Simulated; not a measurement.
# CuCl2: properties at the relaxed cell, part 2 of 3

This session takes CuCl2 and sets out to compute bands, density of states and charges and see how the gap depends on the functional.

DFT PBE+D3(BJ), scalar-relativistic, plane waves, PAW. Steps at another level of theory say so in their titles or inputs.

**3. Level of theory: r2SCAN**

Contents of input.yaml:

```yaml
crystal:
  lattice:
    - [3.4351039264, -1.6580312768, 0.0049194944]
    - [3.4351039264, 1.6580312768, 0.0049194944]
    - [-3.2436202363, 0.0, 5.7175807708]
  atoms:
    - { symbol: Cu, position: [0.0, 0.0, 0.0], spin: 1.0 }
    - { symbol: Cl, position: [0.7249296238, 0.7249296238, 0.2386416551] }
    - { symbol: Cl, position: [0.2750703762, 0.2750703762, 0.7613583449] }
basis:
  ecutwfc: 500
kpoints:
  mp_grid: { grid: [12, 12, 6] }
  band_path:
    path:
      - [[0.0, 0.0, 0.0], [-0.32686313, 0.32686313, 0.0]]
      - [[-0.67313687, -0.32686313, 0.0], [-0.5, -0.5, 0.0], [0.0, 0.0, 0.0], [-0.5, -0.5, 0.5], [-0.71267516, -0.28732484, 0.5]]
      - [[-0.28732484, 0.28732484, 0.5], [0.0, 0.0, 0.5], [0.0, 0.0, 0.0]]
      - [[-0.5, 0.0, 0.5], [0.0, 0.0, 0.0], [-0.5, 0.0, 0.0]]
    npoints: 14
hamiltonian:
  xc: r2scan
scf:
  occupations: { method: gaussian, width: 0.01 }
output:
  forces: true
  stress: true
  eigenvalues: true
  populations: true
  dos: { projected: true, de: 0.02, nscf_kmesh: { grid: [18, 18, 9] } }
  bader: true
magnetization:
  spin_polarized: true
```

Output:

```text
Warning: RAYON_NUM_THREADS=1 ignored (pool sized by the plan → 1); use --threads N
Engine: dft, x86_64-unknown-linux-gnu
Pseudopotentials: kind: paw
Pseudopotential: Cu, paw, valence charge 19, recommended cutoff 500 eV (meta_gga), Cu.paw
Pseudopotential: Cl, paw, valence charge 7, recommended cutoff 500 eV (meta_gga), Cl.paw
Functional definition: r2SCAN
  parameter k0 = 0.174
  parameter k1 = 0.065
  parameter a1 = 4.9479
  exchange = r2scan_x(k0 = k0, k1 = k1, a1 = a1)
  correlation = r2scan_c
Crystal: 3 atoms, lattice volume = 65.182 Å³
Basis set: ecut = 500 eV, 1621 PW (Γ), exchange–correlation on 120×120×192 points (64 copies of the dense FFT grid, shifted against one another)
Bands: 21, of which v1, the nominal top of the filled ones, is band 17 counted from 1 (16 counted from 0)
Symmetry: 4 space group operations
Space group: C2/m (ITA 12), of the structure as read, at distance tolerance 4.0e-5 Å
Magnetic group: BNS 12.58 (UNI 65), of the structure as read, at distance tolerance 4.0e-5 Å
k-points: 242 of 864
Non-local potential: Cu, projectors of the file, l = 0: 3, l = 1: 2, l = 2: 3, l = 3: 1
Non-local potential: Cl, projectors of the file, l = 0: 2, l = 1: 2, l = 2: 2
PAW form: soft (Blöchl's): semilocal exchange-correlation on the pseudo side does not see the compensation charge
PAW frozen core: Cu, regenerated for the run's functional (the file was generated under x = pbe(κ = 0.804, μ = 0.2195149727645171), c = pbe(β = 0.06672455060314922))
PAW frozen core: Cl, regenerated for the run's functional (the file was generated under x = pbe(κ = 0.804, μ = 0.2195149727645171), c = pbe(β = 0.06672455060314922))
PAW one-centre angular grid: Cu, 590 points (default); XC on 160 Gauss nodes
PAW one-centre angular grid: Cl, 302 points (default); XC on 160 Gauss nodes
Initial density: superposition of atomic densities (chi_scale 0.1, normalization cell, long waves kept (reshape's long-wave potential 0.19 eV rms))
Starting moments: Σ|m| = 1 μB on 1 of 3 sites
Initial wavefunctions: pseudopotential atomic-orbital guess
Functional: x = r2scan, c = r2scan; τ floored in thin density (d = 2e-4 eV/Å³)
SCF iter   1: F=—  HF=-8801.518998 eV  |F-HF|=—  |Δ(HF+E_count)|=         —  Δρ=1.04e-1 (↑1.91e-2 ↓1.04e-1)  dr2=7.74e0  dr2_τ=2.63e-2  dr2_m=1.72e0  M=0.222 μB ∫|m|=0.252 μB  β_m=0.30  ethr=3.10e-3  ⟨swp⟩=6.1  Hψ=48607  notcnv=0
preconditioner: auto → Kerker (q_TF=auto, 2.436 Å⁻¹)  [metal: Δε(μ)=0.004 eV  Ē_g=12.818 eV  σ=0.010 eV  W_gap=0.23  n_scr=18 (ndim 8)  ℏωp=23.0 eV  f_vac=0.093  D(μ)=2.84/eV (n_scr^D=26)]
spin=Collinear: Kerker preconditioning applied to the charge; magnetization (m = ρ↑ − ρ↓) channel mixes plain (no charge-response kernel on spin).
SCF iter   2: F=—  HF=-8800.402898 eV  |F-HF|=—  |Δ(HF+E_count)|=    1.12e0  Δρ=3.45e-2 (↑2.54e-2 ↓3.45e-2)  dr2=1.25e0  dr2_τ=1.09e-2  dr2_m=3.95e-1  M=0.547 μB ∫|m|=0.575 μB  β_m=0.30  ethr=3.10e-3  ⟨swp⟩=3.0  Hψ=24880  notcnv=0  defer=240  κ⁻¹=1.0e0(r=1)
SCF iter   3: F=—  HF=-8800.307800 eV  |F-HF|=—  |Δ(HF+E_count)|=   9.51e-2  Δρ=1.95e-2 (↑1.32e-2 ↓1.95e-2)  dr2=5.67e-1  dr2_τ=2.56e-3  dr2_m=9.60e-2  M=0.774 μB ∫|m|=0.809 μB  β_m=0.30  ethr=3.10e-3  ⟨swp⟩=2.1  Hψ=15978  notcnv=0  defer=208  κ⁻¹=1.8e-2(r=2)
SCF iter   4: F=—  HF=-8800.394211 eV  |F-HF|=—  |Δ(HF+E_count)|=   8.64e-2  Δρ=1.72e-2 (↑1.02e-2 ↓1.72e-2)  dr2=1.82e-1  dr2_τ=2.61e-3  dr2_m=6.98e-2  M=0.980 μB ∫|m|=1.027 μB  β_m=1.00  ethr=1.72e-3  ⟨swp⟩=2.8  Hψ=17549  notcnv=0  defer=214  κ⁻¹=5.7e-4(r=3)
SCF iter   5: F=—  HF=-8800.422352 eV  |F-HF|=—  |Δ(HF+E_count)|=   2.81e-2  Δρ=3.97e-3 (↑3.51e-3 ↓3.97e-3)  dr2=3.28e-2  dr2_τ=4.47e-4  dr2_m=1.87e-3  M=1.000 μB ∫|m|=1.093 μB  β_m=1.00  ethr=5.52e-4  ⟨swp⟩=2.4  Hψ=22981  notcnv=0  defer=235  κ⁻¹=4.9e-5(r=4)
SCF iter   6: F=—  HF=-8800.444789 eV  |F-HF|=—  |Δ(HF+E_count)|=   2.24e-2  Δρ=5.36e-3 (↑3.38e-3 ↓5.36e-3)  dr2=2.99e-2  dr2_τ=2.63e-4  dr2_m=8.14e-4  M=1.000 μB ∫|m|=1.108 μB  β_m=1.20  ethr=9.94e-5  ⟨swp⟩=3.0  Hψ=18441  notcnv=0  defer=235
Mixer restart at iter 6: flushing history
spin-set hold released at iteration 6 (site moments contracting): the magnetisation degrees of freedom join the quasi-Newton model from the next iteration; the mixer history was flushed
SCF iter   7: F=—  HF=-8800.484465 eV  |F-HF|=—  |Δ(HF+E_count)|=   3.97e-2  Δρ=3.86e-3 (↑3.86e-3 ↓3.08e-3)  dr2=2.03e-2  dr2_τ=5.72e-5  dr2_m=1.22e-4  M=1.000 μB ∫|m|=1.116 μB  β_m=1.20  ethr=9.07e-5  ⟨swp⟩=2.0  Hψ=13819  notcnv=0  defer=237  κ⁻¹=1.0e0(r=1)
SCF iter   8: F=—  HF=-8800.511469 eV  |F-HF|=—  |Δ(HF+E_count)|=   2.70e-2  Δρ=1.25e-3 (↑1.25e-3 ↓9.42e-4)  dr2=2.80e-3  dr2_τ=2.15e-5  dr2_m=6.66e-5  M=1.000 μB ∫|m|=1.117 μB  β_m=1.20  ethr=6.14e-5  ⟨swp⟩=2.1  Hψ=16905  notcnv=0  defer=239  κ⁻¹=1.6e-1(r=2)
SCF iter   9: F=—  HF=-8800.515862 eV  |F-HF|=—  |Δ(HF+E_count)|=   4.39e-3  Δρ=6.46e-4 (↑6.46e-4 ↓6.05e-4)  dr2=1.19e-3  dr2_τ=4.45e-6  dr2_m=2.84e-6  M=1.000 μB ∫|m|=1.112 μB  β_m=1.20  ethr=8.47e-6  ⟨swp⟩=2.2  Hψ=19375  notcnv=0  defer=242  κ⁻¹=7.1e-3(r=3)
SCF iter  10: F=—  HF=-8800.517443 eV  |F-HF|=—  |Δ(HF+E_count)|=   1.58e-3  Δρ=6.07e-4 (↑3.94e-4 ↓6.07e-4)  dr2=6.18e-4  dr2_τ=3.02e-6  dr2_m=1.66e-5  M=1.000 μB ∫|m|=1.110 μB  β_m=1.20  ethr=3.60e-6  ⟨swp⟩=2.0  Hψ=19958  notcnv=0  defer=242  κ⁻¹=6.3e-3(r=4)
SCF iter  11: F=—  HF=-8800.517821 eV  |F-HF|=—  |Δ(HF+E_count)|=   3.78e-4  Δρ=4.17e-4 (↑3.12e-4 ↓4.17e-4)  dr2=3.39e-4  dr2_τ=9.13e-7  dr2_m=3.66e-6  M=1.000 μB ∫|m|=1.110 μB  β_m=1.20  ethr=1.87e-6  ⟨swp⟩=2.0  Hψ=18406  notcnv=0  defer=242  κ⁻¹=1.4e-3(r=5)
SCF iter  12: F=—  HF=-8800.517691 eV  |F-HF|=—  |Δ(HF+E_count)|=   1.31e-4  Δρ=3.20e-4 (↑2.99e-4 ↓3.20e-4)  dr2=1.84e-4  dr2_τ=4.15e-7  dr2_m=1.41e-6  M=1.000 μB ∫|m|=1.112 μB  β_m=1.20  ethr=1.03e-6  ⟨swp⟩=2.1  Hψ=14893  notcnv=0  defer=242  κ⁻¹=5.3e-4(r=6)
SCF iter  13: F=—  HF=-8800.517559 eV  |F-HF|=—  |Δ(HF+E_count)|=   1.32e-4  Δρ=1.01e-4 (↑1.01e-4 ↓7.52e-5)  dr2=1.11e-5  dr2_τ=7.47e-8  dr2_m=3.94e-7  M=1.000 μB ∫|m|=1.112 μB  β_m=1.20  ethr=5.57e-7  ⟨swp⟩=2.0  Hψ=15513  notcnv=0  defer=242  κ⁻¹=1.2e-4(r=7)
SCF iter  14: F=—  HF=-8800.517656 eV  |F-HF|=—  |Δ(HF+E_count)|=   9.71e-5  Δρ=6.33e-5 (↑6.33e-5 ↓6.12e-5)  dr2=7.51e-6  dr2_τ=4.72e-8  dr2_m=5.54e-7  M=1.000 μB ∫|m|=1.112 μB  β_m=1.20  ethr=3.37e-8  ⟨swp⟩=2.0  Hψ=15976  notcnv=0  defer=242  κ⁻¹=1.8e-5(r=8)
SCF iter  15: F=—  HF=-8800.517743 eV  |F-HF|=—  |Δ(HF+E_count)|=   8.67e-5  Δρ=6.28e-5 (↑6.28e-5 ↓5.46e-5)  dr2=5.07e-6  dr2_τ=2.30e-8  dr2_m=4.68e-8  M=1.000 μB ∫|m|=1.112 μB  β_m=1.20  ethr=2.27e-8  ⟨swp⟩=2.0  Hψ=17916  notcnv=0  defer=242  κ⁻¹=1.9e-5(r=8)
SCF iter  16: F=—  HF=-8800.517775 eV  |F-HF|=—  |Δ(HF+E_count)|=   3.21e-5  Δρ=6.90e-5 (↑4.59e-5 ↓6.90e-5)  dr2=3.03e-6  dr2_τ=1.12e-8  dr2_m=1.41e-7  M=1.000 μB ∫|m|=1.112 μB  β_m=1.20  ethr=1.54e-8  ⟨swp⟩=2.0  Hψ=17935  notcnv=0  defer=242  κ⁻¹=1.0e-4(r=8)
SCF iter  17: F=—  HF=-8800.517779 eV  |F-HF|=—  |Δ(HF+E_count)|=   3.87e-6  Δρ=1.81e-5 (↑1.04e-5 ↓1.81e-5)  dr2=3.04e-7  dr2_τ=1.74e-9  dr2_m=1.90e-8  M=1.000 μB ∫|m|=1.112 μB  β_m=1.20  ethr=9.18e-9  ⟨swp⟩=2.0  Hψ=17965  notcnv=0  defer=242  κ⁻¹=2.0e-5(r=8)
SCF iter  18: F=—  HF=-8800.517779 eV  |F-HF|=—  |Δ(HF+E_count)|=   5.82e-7  Δρ=6.92e-6 (↑6.92e-6 ↓6.36e-6)  dr2=3.89e-8  dr2_τ=8.98e-10  dr2_m=1.81e-9  M=1.000 μB ∫|m|=1.112 μB  β_m=1.20  ethr=3.03e-10  ⟨swp⟩=5.3  Hψ=43765  notcnv=0  κ⁻¹=3.9e-5(r=8)
SCF iter  19: F=-8800.517780 eV  HF=-8800.517780 eV  |F-HF|=8.71e-8  |Δ(HF+E_count)|=   9.37e-7  Δρ=6.58e-6 (↑4.64e-6 ↓6.58e-6)  dr2=3.75e-8  dr2_τ=2.18e-10  dr2_m=1.04e-9  M=1.000 μB ∫|m|=1.112 μB  ethr=1.18e-10  ⟨swp⟩=5.0  Hψ=43677  notcnv=0
SCF 1 converged in 19 iterations: F = -8800.517780 eV  dr2 = 3.75e-8
this state was not tested for a lower state beside it, because the mixer in use, unlike msr1, does not test its closes by its own steps (another_mixer; see scf.mixing.algorithm and scf.lower_state_search)
NSCF: frozen V_eff on 130 k-points
NSCF: frozen V_eff on 775 k-points
SCF converged after 19 iterations
Magnetization: 1.0000 μB (17.0000 up, 16.0000 down)
Absolute magnetization: 1.0990 μB (∫|ρ↑−ρ↓|, with the PAW one-centre terms)
Spin contamination: 0.0024 ħ² per cell (⟨S²⟩ above its minimum at these occupations)
Per-site moments (μB) at R_I (Å): [(0.5762628564349127, 0.9416997226733824), (0.1741242615821007, 0.9416997226733824), (0.1741242615821008, 0.9416997226733824)]
Free energy (F): -8800.517780 eV
Harris-Foulkes:  -8800.517780 eV  (|F-HF|=8.71e-8)
Internal energy: -8800.517780 eV  (E = F + TS)
E sigma→0 (E₀):  -8800.517780 eV
Fermi energy:    4.297679 eV
--- Per-component energies (eV) ---
  E_band       = -648.955587
  E_kinetic    = 617.082841
  E_local      = -7089.139264  (includes V_loc(G=0)·N_el)
  E_nonlocal   = 453.633781
  E_hartree    = 3108.848702
  E_xc         = -289.735638
  E_vxc        = -389.934099  (∫ρ·V_xc dr)
  E_paw        = -3010.974618  (= ΣΔE_a)
  E_vpaw       = -480.621435  (= ΣTr[D̂ρ^β])
  E_aug_tail   = 0.000212  (compensation charges beyond the density's cutoff)
  E_vtau       = 22.344385  (kinetic-family band-sum trace: ∫τ·v_τ [+ j·A + Jᵃ·Aᵃ] dr)
  E_ewald      = -2589.659874
  E_core_change = -0.573922  (= ΣΔE_core)
  E_smearing   = -0.000000  (= −TS)
  E_closure    = 0.000000  (closes the sum)
  Σ components = -8800.517780   (vs F -8800.517780, Δ=0.00e0)
--- Forces (eV/Å), atoms counted from 1 ---
  atom   1  Cu    -0.00000000     0.00000000     0.00000000
  atom   2  Cl    -0.00421977    -0.00000000    -0.10087565
  atom   3  Cl     0.00421977     0.00000000     0.10087565
  max |Σ_I F_I| component: 1.39e-17 eV/Å
--- Stress (GPa, compression-positive) ---
        0.268029       0.000000      -0.011086
        0.000000      -0.271805       0.000000
       -0.011097       0.000000       0.291992
  P = ⅓ Tr σ = 0.0961 GPa (0.961 kbar)
--- Band table (eV; the first three rows and the last of 484) ---
  k-point 0 ↑: bands = ["-112.6170", "-68.8389", "-68.8224", "-67.6034", "-12.1191", "-11.1538", "-1.4231", "-0.9508", "0.4525", "1.3411", "1.6061", "1.9238", "2.1269", "2.3416", "2.5435", "3.1234", "3.8901", "8.8877", "10.3372", "13.1018", "14.7268"]
  k-point 1 ↑: bands = ["-112.6170", "-68.8389", "-68.8224", "-67.6034", "-12.0853", "-11.2006", "-1.2934", "-0.9479", "0.4700", "1.3394", "1.6061", "1.8846", "2.1107", "2.2178", "2.4073", "3.1732", "3.9047", "9.1540", "10.4091", "13.0826", "14.7631"]
  k-point 2 ↑: bands = ["-112.6170", "-68.8389", "-68.8224", "-67.6034", "-12.0048", "-11.3067", "-0.9874", "-0.9421", "0.5192", "1.3207", "1.5983", "1.6060", "2.0281", "2.0789", "2.2881", "3.2441", "3.9331", "9.7243", "10.5622", "13.0039", "14.7932"]
  k-point 241 ↓: bands = ["-111.5473", "-67.4709", "-67.4555", "-67.2596", "-11.3271", "-10.8554", "-0.9682", "0.1161", "0.5254", "0.5570", "1.6304", "1.7787", "2.0553", "2.1951", "2.5360", "3.2936", "5.1993", "10.7682", "12.1456", "12.6154", "14.7329"]
--- Löwdin populations: 3 sites ---
  site symbol       q [e]    m [muB]
     0     Cu     17.9958     0.5031
     1     Cl      7.4174     0.2490
     2     Cl      7.4174     0.2490
  spilling = 0.005135 (of n_electrons = 33.000000)
--- Bader charges: 3 sites ---
  site symbol  charge [e]  shift [e]    m [muB]
     0     Cu      1.0042     0.0027     0.5583
     1     Cl     -0.5021     0.0013     0.2209
     2     Cl     -0.5021     0.0013     0.2209
  estimated error of the sums over rays = 5.0e-4 e
```

It took 3.1 min on 1 thread of an x86-64 CPU, shared host; peak memory 1.5 GiB.

Per atom:

```csv
atom,moment in the atom's sphere (μB),Löwdin electrons,Bader charge (e),Bader volume (Å³)
Cu1,0.58,18.00,+1.00,11.3
Cl2,0.17,7.42,-0.50,26.9
Cl3,0.17,7.42,-0.50,26.9
```

The Löwdin counts miss 0.17 of the 33 electrons, which the atomic orbitals do not span, so they are no charges.

From bands.tsv, the levels nearest the gap at the path's corners, in eV from the valence-band top:

| point | band 15 dn | band 16 up | band 16 dn | band 17 up | band 17 dn | band 18 up | band 18 dn | band 19 up |
| --- | --- | --- | --- | --- | --- | --- | --- | --- |
| Γ | -1.16 | -0.82 | -0.42 | -0.06 | 1.35 | 4.94 | 5.12 | 6.39 |
| C | -1.33 | -1.17 | -0.70 | -0.46 | 1.06 | 6.27 | 6.46 | 7.99 |
| C2 | -1.33 | -1.17 | -0.70 | -0.46 | 1.06 | 6.27 | 6.46 | 7.99 |
| Y2 | -1.40 | -0.72 | -0.30 | -0.01 | 1.40 | 5.98 | 6.12 | 6.93 |
| Γ | -1.16 | -0.82 | -0.42 | -0.06 | 1.35 | 4.94 | 5.12 | 6.39 |
| M2 | -1.41 | -1.15 | -0.65 | -0.17 | 1.25 | 6.64 | 6.82 | 8.12 |
| D | -1.02 | -1.16 | -0.68 | -0.61 | 0.98 | 6.15 | 6.35 | 7.27 |
| D2 | -1.02 | -1.16 | -0.68 | -0.61 | 0.98 | 6.15 | 6.35 | 7.27 |
| A | -1.47 | -0.67 | -0.28 | 0.00 | 1.40 | 6.10 | 6.34 | 6.69 |
| Γ | -1.16 | -0.82 | -0.42 | -0.06 | 1.35 | 4.94 | 5.12 | 6.39 |
| L2 | -1.48 | -0.76 | -0.34 | -0.13 | 1.35 | 5.18 | 5.34 | 6.43 |
| Γ | -1.16 | -0.82 | -0.42 | -0.06 | 1.35 | 4.94 | 5.12 | 6.39 |
| V2 | -1.42 | -0.88 | -0.46 | -0.60 | 1.01 | 6.00 | 6.18 | 6.85 |

Highest filled and lowest empty level along the path:

```
distance (1/Å)  highest filled (eV)  lowest empty (eV)
          0.00                -0.06               1.35
          0.35                -0.46               1.02
          0.71                -0.19               1.27
          1.06                -0.23               1.27
          1.29                -0.53               1.00
          1.47                -0.50               0.89
          1.66                -0.36               1.11
          1.85                -0.02               1.39
          2.12                -0.03               1.38
          2.42                -0.08               1.33
          2.72                -0.07               1.34
          3.01                -0.06               1.35
          3.27                -0.09               1.32
          3.53                -0.14               1.28
          3.80                -0.17               1.25
          4.03                -0.38               1.08
          4.26                -0.63               0.77
          4.49                -0.66               0.84
          4.67                -0.61               0.98
          4.98                -0.63               0.91
          5.29                -0.44               0.69
          5.60                -0.21               1.22
          5.83                 0.00               1.40
          5.99                -0.02               1.38
          6.15                -0.05               1.36
          6.30                -0.06               1.35
          6.54                -0.21               1.26
          6.85                -0.45               1.02
          7.16                -0.30               1.17
          7.47                -0.09               1.33
          7.78                -0.54               0.96
          8.09                -0.53               0.90
          8.40                -0.46               1.01
```

States per cell in windows of 1 eV, from dos.tsv and pdos.tsv (zero at the valence-band top):

```
from  to  total  Cu 3d  Cl 3p
  -5  -4   3.03   0.88   1.93
  -4  -3   4.02   1.42   2.49
  -3  -2   5.49   3.19   2.20
  -2  -1   4.77   2.58   2.10
  -1   0   2.61   1.04   1.52
   0   1   0.43   0.24   0.18
   1   2   0.57   0.28   0.27
   2   3   0.00   0.00   0.00
   3   4   0.00   0.00   0.00
   4   5   0.00   0.00   0.00
   5   6   0.43   0.00   0.08
```

Below -5 eV lie 13 or so more states.

**4. Band edges anywhere in the zone (r2SCAN)**

Contents of input.yaml:

```yaml
crystal:
  lattice:
    - [3.4351039264, -1.6580312768, 0.0049194944]
    - [3.4351039264, 1.6580312768, 0.0049194944]
    - [-3.2436202363, 0.0, 5.7175807708]
  atoms:
    - { symbol: Cu, position: [0.0, 0.0, 0.0], spin: 1.0 }
    - { symbol: Cl, position: [0.7249296238, 0.7249296238, 0.2386416551] }
    - { symbol: Cl, position: [0.2750703762, 0.2750703762, 0.7613583449] }
basis:
  ecutwfc: 500
kpoints:
  mp_grid: { grid: [12, 12, 6] }
  band_path: { path: [VBM, CBM], npoints: 2 }
hamiltonian:
  xc: r2scan
scf:
  occupations: { method: gaussian, width: 0.01 }
output:
  forces: false
  stress: false
  eigenvalues: true
  populations: true
magnetization:
  spin_polarized: true
checkpoint:
  read: start.run
  write: ck
  compress: false
  write_wavefunctions: false
  write_every: 100000
```

Output (excerpt; [...] marks lines left out):

```text
[...]
SCF converged after 2 iterations
Magnetization: 1.0000 μB (17.0000 up, 16.0000 down)
Absolute magnetization: 1.0990 μB (∫|ρ↑−ρ↓|, with the PAW one-centre terms)
Spin contamination: 0.0024 ħ² per cell (⟨S²⟩ above its minimum at these occupations)
Per-site moments (μB) at R_I (Å): [(0.5762692707490615, 0.9416997226733824), (0.17412184176408335, 0.9416997226733824), (0.17412184176408335, 0.9416997226733824)]
Free energy (F): -8800.517780 eV
[...]
E sigma→0 (E₀):  -8800.517780 eV
Fermi energy:    4.297690 eV
[...]
--- Band table (eV; the first three rows and the last of 484) ---
[... band rows left out ...]
[...]
--- Löwdin populations: 3 sites ---
  site symbol       q [e]    m [muB]
     0     Cu     17.9958     0.5031
     1     Cl      7.4174     0.2490
     2     Cl      7.4174     0.2490
  spilling = 0.005135 (of n_electrons = 33.000000)
```

Wall time 62 s (1 thread of an x86-64 CPU, shared host); peak memory 0.97 GiB.

(Part 2 of 3 ends here.)
